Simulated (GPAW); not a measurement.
In3Sb:

```xyz
4
Lattice="4.8370 0.0000 0.0000 0.0000 4.8370 0.0000 0.0000 0.0000 4.8370" Properties=species:S:1:pos:R:3 pbc="T T T"
Sb    0.0000    0.0000    0.0000
In    0.0000    2.4185    2.4185
In    2.4185    0.0000    2.4185
In    2.4185    2.4185    0.0000
```

The cell comes from a database or a generator and needn't be the stable form of this composition.

- Program: GPAW 26.7.0
- Task: relaxation of cell and atoms
- Functional: PBEsol
- Dispersion: D4
- Potentials or basis: PAW data sets generated in the run's folder for this functional
- Cutoff: 600 eV
- Basis: pw
- k mesh: 6 × 6 × 6
- Occupations: fermi-dirac, width 0.05 eV
- Spin: no spin polarisation

At the start: pressure -4.1 GPa; volume 28.29 Å³/atom.

**Question.** Where does the relaxation end?

**Answer.** Over 5 steps the energy falls by 39.0 meV/atom and the volume is 25.48 Å³/atom (-10.0 %); space group Pm-3m (No. 221, to 0.05 Å).

The path:
```
step  energy change (eV)  largest force (eV/Å)  pressure (GPa)  volume (Å³)
   1              0.0000                0.0000           -4.11       113.17
   2             -0.0214                0.0000           -3.87       112.29
   3             -0.1524                0.0000            0.79       100.41
   4             -0.1560                0.0000           -0.13       102.16
   5             -0.1560                0.0000           -0.01       101.91
```

Final structure:
```xyz
4
Lattice="4.6709 0.0000 0.0000 0.0000 4.6709 0.0000 0.0000 0.0000 4.6709" Properties=species:S:1:pos:R:3 pbc="T T T"
Sb    0.0000    0.0000    0.0000
In    0.0000    2.3354    2.3354
In    2.3354    0.0000    2.3354
In    2.3354    2.3354    0.0000
```

Caveat: the real-space grid changes only in steps as the cell moves; pairwise dispersion overbinds metals, which lowers pressure and volume.

Timing: the PBEsol+D4 cell relaxation behind this (4 atoms in its input) took 3.7 min (wall time) on one thread of Arm Neoverse V2. The host was shared, so the time is rough.
